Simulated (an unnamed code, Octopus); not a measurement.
Given: the input of a run of the unnamed code on TiTeSe. The cell comes from a database or a generator and needn't be the stable form of this composition.

File input.yaml:

```yaml
crystal:
  lattice:
    - [3.6851279116, 0.0, 0.0]
    - [-1.8425639558, 3.1914143876, 0.0]
    - [0.0, 0.0, 6.6347506049]
  atoms:
    - { symbol: Te, position: [0.6666666667, 0.3333333333, 0.25166794] }
    - { symbol: Se, position: [0.3333333333, 0.6666666667, 0.76961768] }
    - { symbol: Ti, position: [0.0, 0.0, 0.97871539] }
kpoints:
  mp_grid: { grid: [8, 8, 4] }
scf:
  occupations: { method: fermi_dirac, width: 0.05 }
hamiltonian:
  xc: pbesol
  pseudopotentials: { kind: all_electron, lapw: { basis_error: 0.001 } }
output:
  forces: true
  stress: true
  eigenvalues: true
  populations: true
```

Potentials or basis: all-electron LAPW, scalar-relativistic.

Run with:

```console
$ dft run input.yaml --threads 2 --pin off --max-ram 8192MiB --backend cpu --events-out ev --progress --plain --runs-dir out
```

Problem. Set up the same calculation for Octopus 16.4. Potentials or basis there: pseudodojo_pbesol (PseudoDojo 0.4, PBEsol).

Solution. As run (cutoffs and basis follow the program's own potentials, and thresholds, step limits or extra output files can differ):

Contents of inp:

```
CalculationMode = gs
UnitsOutput = eV_Angstrom
PeriodicDimensions = 3
ExperimentalFeatures = yes
PseudopotentialSet = pseudodojo_pbesol
%LatticeParameters
 1*angstrom | 1*angstrom | 1*angstrom
%
%LatticeVectors
 3.6851279116 | 0 | 0
 -1.8425639558 | 3.1914143876 | 0
 0 | 0 | 6.6347506049
%
%ReducedCoordinates
 "Te" | 0.6666666667 | 0.3333333333 | 0.25166794
 "Se" | 0.3333333333 | 0.6666666667 | 0.76961768
 "Ti" | 0 | 0 | 0.97871539
%
%Spacing
 0.12283760*angstrom | 0.12283760*angstrom | 0.12286575*angstrom
%
DerivativesOrder = 8
%KPointsGrid
 8 | 8 | 4
%
KPointsUseSymmetries = yes
XCFunctional = gga_x_pbe_sol + gga_c_pbe_sol
SmearingFunction = fermi_dirac
Smearing = 0.05*eV
ExtraStates = 9
Eigensolver = chebyshev_filter
ConvRelDens = 3e-7
MaximumIter = 120
```

Potentials or basis: pseudodojo_pbesol (PseudoDojo 0.4, PBEsol).

Run with:

```sh
$ OMP_NUM_THREADS=1 octopus > out.log
```

Both were run:

|  | unnamed code | Octopus |
| --- | --- | --- |
| Largest force | 0.104 eV/Å | 0.101 eV/Å |

Where the unnamed code's input types no cutoff or centring, it takes its own default and a Γ-centred mesh.

Wall times with 3 atoms in the input: PBEsol single point in the unnamed code, 14 s on 2 threads of Intel Xeon Platinum 8488C (Sapphire Rapids). The hosts were shared, so the times are rough. The unnamed code was a development build.
